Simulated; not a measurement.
Runs of the program on TiO. The structure is hexagonal, space group P6_3/mmc (No. 194). Conventional cell: a = 2.852 Å, b = 2.852 Å, c = 5.568 Å, α = 90.00°, β = 90.00°, γ = 120.00°. Ti (site symmetry -6m2) is surrounded by 6 O at 2.16 Å. O (site symmetry -3m) is surrounded by 6 Ti at 2.16 Å. The cell comes from a database or a generator and needn't be the stable form of this composition.

| task | level | k mesh | cutoff (eV) | share of exact exchange | mesh quality | gap on the mesh (eV) | pressure (GPa) |
| --- | --- | --- | --- | --- | --- | --- | --- |
| single point | r2SCAN0 form with a typed share of exact exchange | 6 × 6 × 3 | 500 | 0 | coarse | none | (a) |
| single point | r2SCAN0 | 6 × 6 × 3 | 500 | 0.25 | coarse | 1.12 | (c) |
| single point | r2SCAN0 form with a typed share of exact exchange | 6 × 6 × 3 | 500 | 0.5 | coarse | 2.62 | -16.1 |
| single point | r2SCAN0 form with a typed share of exact exchange | 6 × 6 × 3 | 500 | 0.35 | coarse | (d) | -13.1 |
| single point | r2SCAN0 form with a typed share of exact exchange | 6 × 6 × 3 | 500 | 0.1 | coarse | 0.36 | -7.6 |
| density of states | PBEsol | 10 × 10 × 4 | 420 | - | not flagged | none | -10.0 |
| single point | r2SCAN0 form with a typed share of exact exchange | 6 × 6 × 3 | 500 | 0.15 | coarse | (b) | -8.7 |

Alike in all rows: potentials or basis built-in PAW; no spin polarisation; cell as given; smearing fermi-dirac 0.05 eV.

Problem. Estimate the missing entries.

Solution. (a) -5.3; (b) 0.60; (c) -11.0; (d) 1.68.

Caveats: some runs use coarse meshes; the PAW data sets come from PBE, with cores solved anew for the run's functional, which leaves a small shift of forces and pressure; odd divisions of the mesh miss points on the zone boundary, where band edges often lie, so the gap on the mesh can be too wide (some runs); the thresholds are loose for stress (some runs); semilocal functionals often make such compounds metallic where correlation or magnetic order opens a gap, which also shifts bond lengths (some runs); the density of states is complete only up to the lowest level of the last band computed (some runs).

A k mesh can miss the band edges.

A gap of «none» marks a metal or a gap under the smearing width.

Time and hardware: 7 timed runs behind this (inputs of 4 atoms) took 1.8 to 29 s of wall time each (median 23 s), on 2 threads of Arm Neoverse V1. Among them: r2SCAN0 single point, 28 s. Launch command: `dft run input.yaml --threads 2 --pin off --max-ram 5632MiB --backend cpu --events-out ev --progress --plain --runs-dir out`. The hosts were shared, and the program was a development build.
